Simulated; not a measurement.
Input and command of a calculation (plane waves; scalar-relativistic PAW potentials unless the input names others):

```yaml
crystal:
  lattice:
    - [2.79128648, 0.0, 0.0]
    - [-1.39564324, 2.417325, 0.0]
    - [0.0, 0.0, 5.187672]
  atoms:
    - { symbol: Mg, position: [0.0, 0.0, 0.0] }
    - { symbol: I, position: [0.3333333333, 0.6666666667, 0.75763] }
    - { symbol: I, position: [0.6666666667, 0.3333333333, 0.24237] }
basis:
  ecutwfc: 420
kpoints:
  mp_grid: { grid: [6, 6, 4] }
hamiltonian:
  xc: pbe
  dispersion: d3bj
scf:
  occupations: { method: gaussian, width: 0.05 }
  max_iter: 100
output:
  forces: true
  eigenvalues: true
  stress: true
```

```bash
dft run input.yaml --threads 1 --pin off --max-ram 1228MiB --backend cpu --events-out ev --progress --plain --runs-dir out
```

Abridged log:
```
Basis set: ecut = 420 eV, 677 PW (Γ), exchange–correlation on 40×40×72 points (8 copies of the dense FFT grid, shifted against one another)
Bands: 27, of which v1, the nominal top of the filled ones, is band 22 counted from 1 (21 counted from 0)
Symmetry: 12 space group operations
k-points: 24 of 144
SCF iter   1: F=—  HF=-16926.808553 eV  |F-HF|=—  |Δ(HF+E_count)|=         —  Δρ=2.95e-2  dr2=7.19e-1  ethr=1.77e-3  ⟨swp⟩=7.8  Hψ=3296  notcnv=0
SCF iter   2: F=—  HF=-16926.756131 eV  |F-HF|=—  |Δ(HF+E_count)|=   5.24e-2  Δρ=2.31e-2  dr2=6.11e-1  ethr=1.63e-3  ⟨swp⟩=4.1  Hψ=1556  notcnv=0  defer=22
SCF iter   3: F=—  HF=-16926.624065 eV  |F-HF|=—  |Δ(HF+E_count)|=   1.32e-1  Δρ=8.46e-3  dr2=2.37e-2  ethr=1.39e-3  ⟨swp⟩=4.0  Hψ=1303  notcnv=0  defer=22
SCF iter   4: F=—  HF=-16926.618924 eV  |F-HF|=—  |Δ(HF+E_count)|=   5.14e-3  Δρ=2.28e-3  dr2=9.14e-4  ethr=5.38e-5  ⟨swp⟩=2.1  Hψ=997  notcnv=0  defer=22
SCF iter   5: F=—  HF=-16926.619034 eV  |F-HF|=—  |Δ(HF+E_count)|=   1.10e-4  Δρ=3.09e-4  dr2=1.40e-5  ethr=2.08e-6  ⟨swp⟩=2.2  Hψ=841  notcnv=0  defer=22
SCF iter   6: F=—  HF=-16926.619057 eV  |F-HF|=—  |Δ(HF+E_count)|=   2.24e-5  Δρ=3.65e-5  dr2=1.92e-7  ethr=3.18e-8  ⟨swp⟩=2.0  Hψ=830  notcnv=0  defer=22
SCF iter   7: F=-16926.619057 eV  HF=-16926.619057 eV  |F-HF|=3.43e-9  |Δ(HF+E_count)|=   6.80e-8  Δρ=3.38e-6  dr2=3.56e-9  ethr=2.27e-10  ⟨swp⟩=9.8  Hψ=3296  notcnv=0
SCF 1 converged in 7 iterations: F = -16926.619057 eV  dr2 = 3.56e-9
SCF converged after 7 iterations
Free energy (F): -16926.619057 eV
Harris-Foulkes:  -16926.619057 eV  (|F-HF|=3.43e-9)
Internal energy: -16926.617063 eV  (E = F + TS)
E sigma→0 (E₀):  -16926.618060 eV
Entropy (-TS):   -0.001994 eV (-0.665 meV/atom)
Fermi energy:    28.606095 eV
  E_disp       = -2.747516  (pairwise vdW)
--- Forces (eV/Å), atoms counted from 1 ---
  atom   1  Mg     0.00000000     0.00000000     0.00000000
  atom   2  I      0.00000000     0.00000000   -20.54011540
  atom   3  I      0.00000000     0.00000000    20.54011540
--- Stress (GPa, compression-positive) ---
      335.416808       0.000000       0.000000
        0.000000     335.416808       0.000000
        0.000000       0.000000     289.544465
  P = ⅓ Tr σ = 320.1260 GPa (3201.260 kbar)
```

Question: The run was meant for a cell not far from equilibrium. What should be changed?

Answer: The fault is a lattice far too small (lattice vectors times 0.700). Setting it back cures it. The run converged all the same, with an energy at zero smearing 9.0 eV/atom above the reference's, pressure 320.13 GPa, largest force 20.540 eV/Å, no gap on the mesh, so convergence alone doesn't show that an input is right. A reference run of the cell with lattice vectors 3.9876 0.0000 0.0000; -1.9938 3.4533 0.0000; 0.0000 0.0000 7.4110 Å and the atoms in their places converged with pressure 0.11 GPa, largest force 0.300 eV/Å, gap on the mesh 3.22 eV.

Cost: 3 timed runs behind this (inputs of 3 atoms) took 2.7 to 6.2 s of wall time each, on one thread (processor not recorded). The program was a development build.
